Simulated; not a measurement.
Runs of the program on LaS. Symmetry: Fm-3m, No. 225, cubic system. The conventional cell has a = 5.854 Å, b = 5.854 Å, c = 5.854 Å, α = 90.00°, β = 90.00°, γ = 90.00°. Around La (site symmetry m-3m) lie 6 S at 2.93 Å. S (site symmetry m-3m) has 6 La at 2.93 Å as nearest neighbours.

```tsv
task	level	potentials or basis	cell	k mesh	cutoff (eV)	basis error allowed	gap on the mesh (eV)	pressure (GPa)	relaxed volume (Å³/atom)
relaxation of cell and atoms	revPBE+D3(BJ)	all-electron LAPW, scalar-relativistic	relaxed	8 × 8 × 8	-	0.001 eV/atom	-	0.0	24.33
relaxation of cell and atoms	BLYP+D3(BJ)	all-electron LAPW, scalar-relativistic	relaxed	8 × 8 × 8	-	0.001 eV/atom	-	0.0	24.88
single point	HSE06	all-electron PAW datasets made for the crystal	as given	6 × 6 × 6	310	-	none	(a)	-
single point	PBEsol	all-electron PAW datasets made for the crystal	as given	6 × 6 × 6	280	-	none	-2.2	-
elastic constants	PBEsol	all-electron LAPW, scalar-relativistic	as given	6 × 6 × 6	178	0.001 eV/atom	none	-2.2	-
```

Alike in all rows: no spin polarisation; smearing fermi-dirac 0.05 eV.

Estimate the missing entries.

(a) 0.1.

Caveats: the k mesh is thin for a metal, which can move the energy by tens of meV per atom (some runs); the program warned that the printed levels may be off, so bands, gaps and densities of states are rough (some runs); a metal's response needs a denser mesh (some runs); elastic constants of metals need much finer meshes, so these are rough (some runs).

A k mesh can miss the band edges, and the runs leave out spin-orbit coupling on La.

A gap of «none» marks a metal or a gap under the smearing width.

The runs don't all hold the same shells in valence.

Runs at the PBE level aren't shown here.

Wall time of the runs with 2 atoms in the input: PBEsol single point, 1.6 s; BLYP+D3(BJ) cell relaxation, 8.1 s; revPBE+D3(BJ) cell relaxation, 10 s; PBEsol elastic-constant run, 16 s; HSE06 single point, 69 s. They ran on 2 threads of Arm Neoverse V1 or Intel Xeon 6975P-C (Granite Rapids). Launch command of the longest: `dft run input.yaml --threads 2 --pin off --max-ram 8192MiB --backend cpu --events-out ev --progress --plain --runs-dir out`. This isn't a like-for-like benchmark. The hosts were shared, and the program was a development build.
